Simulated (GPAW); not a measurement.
Ag in GPAW: the effect of target pressure

The system is Ag.

```xyz
2
Lattice="2.9300 0.0000 0.0000 -1.4650 2.5375 0.0000 0.0000 0.0000 4.7900" Properties=species:S:1:pos:R:3 pbc="T T T"
Ag    1.4650    0.8458    3.5925
Ag    0.0000    1.6916    1.1975
```

This isn't the form of Ag at room conditions, which is fcc.

Alike in all runs:

| Property | Result |
| --- | --- |
| Program | GPAW 26.7.0 |
| Task | relaxation of cell and atoms |
| Functional | PBEsol |
| Potentials or basis | PAW data sets generated in the run's folder for this functional |
| Cutoff | 600 eV |
| Basis | pw |
| k mesh | 8 × 8 × 4 |
| Occupations | fermi-dirac, width 0.05 eV |
| Spin | no spin polarisation |

Each run relaxes the cell or the atoms first.

```tsv
target pressure	target pressure	relaxed volume (Å³/atom)
0 GPa	-	16.77
2 GPa	2 GPa	16.48
5 GPa	5 GPa	16.12
10 GPa	10 GPa	15.61
20 GPa	20 GPa	14.81
30 GPa	30 GPa	?
```

Problem. What does the run with target pressure 30 GPa give?

Solution. Relaxed volume 14.21 Å³/atom.

Worked out: In Murnaghan's law V^(-B') rises as a straight line in P. The other rows fit best with B' = 5.1, V0 = 16.76 Å³/atom and B0 = 116 GPa, which gives 14.21 Å³/atom at 30 GPa, against the run's 14.21.

Caveats: the real-space grid changes only in steps as the cell moves; the volume moved by over 15 % at a fixed basis, so the end points are rough (some runs).

Timing: 6 timed runs behind this (PBEsol cell relaxation; inputs of 2 atoms) needed 2.3 to 3.3 min of wall time each (median 2.8 min), on one thread of Arm Neoverse V1. The hosts were shared with other jobs, which can slow a run.
